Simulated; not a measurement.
## Levels of theory on CsO (COD cell start)

The compound was started in one structure type and brought to zero pressure at each level (plane-wave PAW code unnamed, Gaussian smearing of 0.05 eV, scalar-relativistic unless SOC, spin–orbit coupling, is named).

The start was a cell as deposited in COD.

The cell at PBEsol (neighbours within 15 % of each site's shortest distance, so a longer bond may be listed from one end only): Symmetry: Immm, No. 71, orthorhombic system. Conventional cell: a = 4.271 Å, b = 6.364 Å, c = 7.438 Å, α = 90.00°, β = 90.00°, γ = 90.00°. Cs (site symmetry mm2) is surrounded by 6 O at 2.90 to 3.09 Å. O (site symmetry m2m) is surrounded by 1 O at 1.48 Å.

```tsv
level	cutoff (eV)	k-mesh	final group	a (Å)	b (Å)	c (Å)	V (Å³/atom)	gap (eV)	B0 (GPa)	E_f (eV/atom)
PBEsol	420	8×8×8	Immm	4.271	6.364	7.438	25.27	1.72	25	-1.10
```

Predict the results of PBE (420 eV, 10×10×10 mesh).

final group Immm, a (Å) 4.378, b (Å) 6.588, c (Å) 7.644, V (Å³/atom) 27.56, gap (eV) 1.68, B0 (GPa) 19, E_f (eV/atom) -1.00.

Volumes against PBE: PBEsol −8.3 %. PBEsol < PBE is the usual order of volumes: a stronger gradient correction lowers the energy of inhomogeneous, expanded densities and so lengthens the bonds (here 2.9 % in length from PBEsol to PBE, a third of the change in volume). The formation energy spans 0.10 eV/atom over the functionals (PBEsol lowest, PBE highest); the spread holds the functional's effect on the elements as well as on the compound.

Spin–orbit coupling is left out, which matters for the heaviest elements here. All functionals run on datasets generated with PBE. Gaps are (generalised) Kohn–Sham gaps. E_f is the formation energy from the elements run alike, at 0 K, without zero-point energy or any correction for the binding of gas molecules; it is good to about 0.01 eV/atom as a calculation.

All runs used the PAW datasets of the set soft_2.

Wall-clock times with 4 atoms in the input, where recorded: PBEsol single point, 25 s on 4 threads; PBEsol fixed-volume relaxation (4 runs), 24 to 28 s each on 4 threads; PBE fixed-volume relaxation (4 runs), 52 to 59 s each on 2 threads; PBE single point, 60 s on 2 threads. They ran on Arm Neoverse V2 (where recorded). Launch command of the longest: `dft run input.yaml --threads 2 --pin off --max-ram 2662MiB --backend cpu --events-out ev --progress --plain --runs-dir out`. Each time covers all that its run computed. Some hosts were shared, and the program was a development build.
